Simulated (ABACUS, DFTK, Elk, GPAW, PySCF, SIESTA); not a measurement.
# PbSe: equilibrium volume by level of theory

It takes space group Fm-3m (No. 225, cubic). Conventional cell: a = 6.121 Å, b = 6.121 Å, c = 6.121 Å, α = 90.00°, β = 90.00°, γ = 90.00°. Pb (site symmetry m-3m) has 6 Se at 3.06 Å as nearest neighbours. Around Se (site symmetry m-3m) lie 6 Pb at 3.06 Å.

```tsv
rung	level	program and potentials	cutoff (eV)	k mesh	smearing	core time	chip	equilibrium volume (Å³/atom)	miss	notes
LDA	LDA	GPAW, PAW data sets generated for this functional	600	6 × 6 × 6	fermi-dirac 0.05	-	AMD EPYC 9R45 Zen 5	27.34	-4.6 %	-
non-local van der Waals functional	vdW-DF-cx	GPAW, GPAW PAW data sets (gpaw-data 1.2.1)	600	6 × 6 × 6	fermi-dirac 0.05	-	AMD EPYC 9R45 Zen 5	28.71	+0.1 %	potentials made for PBE
GGA	PBEsol	GPAW, PAW data sets generated for this functional	600	6 × 6 × 6	fermi-dirac 0.05	-	AMD EPYC 9R14 Zen 4	28.22	-1.6 %	-
GGA	PBEsol	GPAW, PAW data sets generated for this functional	600	8 × 8 × 8	fermi-dirac 0.05	-	Intel Xeon Platinum 8259CL Skylake/Cascade Lake	28.28	-1.4 %	-
GGA	PBEsol	SIESTA, files PseudoDojo sr-pbesol-0.4.1-standard, DZP (energy shift 0.003 Ry; two zetas on semicore shells)	-	8 × 8 × 8	fermi-dirac 0.05	-	Arm Neoverse V1	29.12	+1.6 %	atomic basis
GGA	PBEsol	PySCF, DZVP-MOLOPT-SR/GTH-PBE (potentials made for PBE)	-	6 × 6 × 6	fermi-dirac 0.05	6.3 min	Intel Xeon 6975P-C Granite Rapids	29.17	+1.7 %	atomic basis; potentials made for PBE
GGA + dispersion	PBEsol+D3(BJ)	PySCF, DZVP-MOLOPT-SR/GTH-PBE (potentials made for PBE)	-	6 × 6 × 6	fermi-dirac 0.05	6.3 min	Intel Xeon 6975P-C Granite Rapids	28.05	-2.2 %	atomic basis; potentials made for PBE
GGA + dispersion	PBEsol+D3(zero damping)	PySCF, DZVP-MOLOPT-SR/GTH-PBE (potentials made for PBE)	-	6 × 6 × 6	fermi-dirac 0.05	6.3 min	Intel Xeon 6975P-C Granite Rapids	28.64	-0.1 %	atomic basis; potentials made for PBE
GGA	PBEsol	PySCF, DZVP-MOLOPT-SR/GTH-PBE (potentials made for PBE)	-	5 × 5 × 5	fermi-dirac 0.05	7.4 min	AMD EPYC 7R13 Zen 3	29.11	+1.5 %	atomic basis; potentials made for PBE
LDA	LDA	Elk, all-electron APW+lo, large basis	-	8 × 8 × 8	fermi-dirac 0.05	-	Arm Neoverse V1	(a)	?	-
GGA	PBE	ABACUS, PseudoDojo NC SR 0.4.1 PBE standard, plane waves	1184	8 × 8 × 8	fermi-dirac 0.05	-	Intel Xeon Platinum 8259CL Skylake/Cascade Lake	30.04	+4.8 %	-
GGA	PBEsol	DFTK, PseudoDojo SR PBEsol 0.4.1 standard (PBEsol)	1170	8 × 8 × 8	fermi-dirac 0.05	-	Intel Xeon Platinum 8488C Sapphire Rapids	(b)	?	-
```

Times are single runs on shared hosts and different chips, so they are rough; meshes, cutoffs and the tasks' sizes weigh on the time. Task: equation of state. All rows: no spin polarisation. Smearing widths are in eV. Meshes differ between rows, which moves values too. Meshes are those of the run's cell of 2 atoms unless a note names another. Misses use the values as printed. Runs on faulty files, with rough fits or with known faults for this quantity aren't shown. No row holds spin-orbit coupling.

Measured: 28.67 Å³/atom at 298 K (COD entry, doi:10.1107/S0108270187091509). The runs are for a static lattice.

Estimate the values left out from the other rows.

(a) 27.56 Å³/atom, miss -3.9 %; (b) 28.40 Å³/atom, miss -0.9 %.
